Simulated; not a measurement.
# Ca2AsI: what symmetry allows forces and stress to be

```
Ca As I
1.0
     2.19850    1.26930    7.43000
    -2.19850    1.26930    7.43000
     0.00000   -2.53861    7.43000
Ca As I
2 1 1
Direct
  0.23130 0.23130 0.23130
  0.76870 0.76870 0.76870
  0.55117 0.44883 0.50000
  0.00000 0.00000 0.00000
```

Level of theory: DFT PBE, scalar-relativistic, plane waves, PAW.

Cutoff 420 eV; k points 9×9×9 on the computed 4-atom cell (Γ-centred); Gaussian smearing, width 0.02 eV; no spin polarisation.

This distorted cell has space group C2, with 2 operations.

Task: Without a calculation: in which directions can each atom feel a force?

Result: A force must be left unchanged by every operation that keeps its atom in place, so it lies in the space that those operations leave fixed. Atoms that the group maps onto each other feel forces of one size.
```csv
atom,site symmetry,operations at the site,equivalent to atom,allowed force (Cartesian)
Ca1,1,1,1,any direction
Ca2,1,1,1,any direction
As3,2,2,3,"along (1.00, 0.00, 0.00)"
I4,2,2,4,"along (1.00, 0.00, 0.00)"
```

That leaves 5 independent force components of 12, tied by 1 condition that the forces sum to zero, so 4 remain. A relaxation in this cell that keeps the symmetry moves the atoms in these directions alone.

Task: And the stress tensor?

Result: It must be invariant under the point group, which leaves 4 independent components: xz, xy vanish.

Task: Do the computed values obey this?

Result: Yes. Forces (eV/Å):
```
Ca1  0.545  0.136  0.138
Ca2  0.545 -0.136 -0.138
As3 -1.152  0.000  0.000
I4   0.063  0.000  0.000
```

Stress (GPa, compression positive, xx yy zz yz xz xy): 0.72 0.49 1.03 0.51 0.00 0.00. The program imposes the same operations on density, forces and stress, so this confirms the analysis and is no independent test of the calculation.

The PBE single point behind this (4 atoms in its input) took 38 s on one thread (processor not recorded). The program was a development build.
